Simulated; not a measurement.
A plane-wave DFT run (scalar-relativistic PAW potentials unless the input names others): input and command.

```yaml
crystal:
  lattice:
    - [3.6788312859, -0.0208237718, -0.0525852822]
    - [-0.0208237718, 3.7681561519, -0.0667131947]
    - [-0.0525852822, -0.0667131947, 3.5657378723]
  atoms:
    - { symbol: Ca, position: [0.0167014412, -0.0027184412, -0.0025758158] }
    - { symbol: Pd, position: [0.4832985588, 0.5027184412, 0.5025758158] }
basis:
  ecutwfc: "33.1 Ry"
kpoints:
  mp_grid: { grid: [10, 10, 10] }
hamiltonian:
  xc: pbe
scf:
  occupations: { method: gaussian, width: 0.1 }
  convergence: { dr2_threshold: 1.0e-11 }
output:
  forces: true
  eigenvalues: true
  stress: true
```

```bash
dft run input.yaml --threads 1 --pin off --max-ram 1331MiB --backend cpu --events-out ev --progress --plain --runs-dir out
```

Abridged log:
```
Basis set: ecut = 450.34844237 eV, 1069 PW (Γ), exchange–correlation on 54×54×50 points (8 copies of the dense FFT grid, shifted against one another)
Bands: 18, of which v1, the nominal top of the filled ones, is band 14 counted from 1 (13 counted from 0)
Symmetry: 1 space group operations
k-points: 504 of 1000 (time reversal used)
SCF iter   1: F=—  HF=-8790.931487 eV  |F-HF|=—  |Δ(HF+E_count)|=         —  Δρ=1.97e-3  dr2=3.57e-3  ethr=1.77e-3  ⟨swp⟩=6.1  Hψ=48518  notcnv=0
SCF iter   2: F=—  HF=-8790.932982 eV  |F-HF|=—  |Δ(HF+E_count)|=   1.50e-3  Δρ=2.39e-3  dr2=3.33e-3  ethr=1.27e-5  ⟨swp⟩=2.1  Hψ=15760  notcnv=0
SCF iter   3: F=—  HF=-8790.932539 eV  |F-HF|=—  |Δ(HF+E_count)|=   4.43e-4  Δρ=9.98e-4  dr2=5.08e-4  ethr=1.19e-5  ⟨swp⟩=1.4  Hψ=9485  notcnv=0
SCF iter   4: F=—  HF=-8790.932524 eV  |F-HF|=—  |Δ(HF+E_count)|=   1.56e-5  Δρ=4.60e-4  dr2=1.77e-4  ethr=1.81e-6  ⟨swp⟩=2.0  Hψ=12013  notcnv=0
SCF iter   5: F=—  HF=-8790.932512 eV  |F-HF|=—  |Δ(HF+E_count)|=   1.22e-5  Δρ=2.86e-4  dr2=7.52e-5  ethr=6.32e-7  ⟨swp⟩=1.0  Hψ=9068  notcnv=0
SCF iter   6: F=—  HF=-8790.932478 eV  |F-HF|=—  |Δ(HF+E_count)|=   3.37e-5  Δρ=1.17e-4  dr2=1.24e-5  ethr=2.68e-7  ⟨swp⟩=1.2  Hψ=9161  notcnv=0
SCF iter   7: F=—  HF=-8790.932475 eV  |F-HF|=—  |Δ(HF+E_count)|=   2.60e-6  Δρ=4.14e-5  dr2=1.52e-6  ethr=4.42e-8  ⟨swp⟩=1.3  Hψ=9300  notcnv=0
SCF iter   8: F=—  HF=-8790.932475 eV  |F-HF|=—  |Δ(HF+E_count)|=   6.73e-7  Δρ=8.42e-6  dr2=6.71e-8  ethr=5.44e-9  ⟨swp⟩=1.9  Hψ=10423  notcnv=0
SCF iter   9: F=—  HF=-8790.932475 eV  |F-HF|=—  |Δ(HF+E_count)|=   1.12e-8  Δρ=1.15e-6  dr2=1.16e-9  ethr=2.40e-10  ⟨swp⟩=2.0  Hψ=11320  notcnv=0
SCF iter  10: F=—  HF=-8790.932475 eV  |F-HF|=—  |Δ(HF+E_count)|=  1.11e-10  Δρ=1.94e-7  dr2=2.20e-11  ethr=4.14e-12  ⟨swp⟩=2.3  Hψ=12937  notcnv=0
SCF iter  11: F=-8790.932475 eV  HF=-8790.932475 eV  |F-HF|=1.82e-12  |Δ(HF+E_count)|=  7.28e-12  Δρ=5.06e-8  dr2=1.55e-12  ethr=1.00e-12  ⟨swp⟩=5.0  Hψ=36474  notcnv=0
SCF 1 converged in 11 iterations: F = -8790.932475 eV  dr2 = 1.55e-12
SCF converged after 11 iterations
Free energy (F): -8790.932475 eV
Harris-Foulkes:  -8790.932475 eV  (|F-HF|=1.82e-12)
Internal energy: -8790.929208 eV  (E = F + TS)
E sigma→0 (E₀):  -8790.930841 eV
Entropy (-TS):   -0.003266 eV (-1.633 meV/atom)
Fermi energy:    9.866291 eV
--- Forces (eV/Å), atoms counted from 1 ---
  atom   1  Ca    -0.17974084     0.02454818     0.01363167
  atom   2  Pd     0.17974084    -0.02454810    -0.01363164
--- Stress (GPa, compression-positive) ---
       -4.638309       0.215956       0.456286
        0.215956      -5.840755       0.631254
        0.456286       0.631254      -3.367659
  P = ⅓ Tr σ = -4.6156 GPa (-46.156 kbar)
```

Apart from outputs and empty bands, the input differs from a reference run on usual settings in scf.convergence.dr2_threshold: not typed → 1e-11; basis.ecutwfc: 420 → "33.1 Ry". The reference, at the same geometry (not necessarily relaxed), gave pressure -4.62 GPa, largest force 0.182 eV/Å, no gap on the mesh. This run converged in 11 SCF iterations (reference: 9) with an energy at zero smearing 0.50 meV/atom below the reference's, pressure -4.62 GPa, largest force 0.182 eV/Å, no gap on the mesh.

Of two timed runs behind this (inputs of 2 atoms), the shorter took 18 s of wall time and the longer 26 s, on one thread (processor not recorded). Among them: PBE single point, 18 s. The program was a development build.
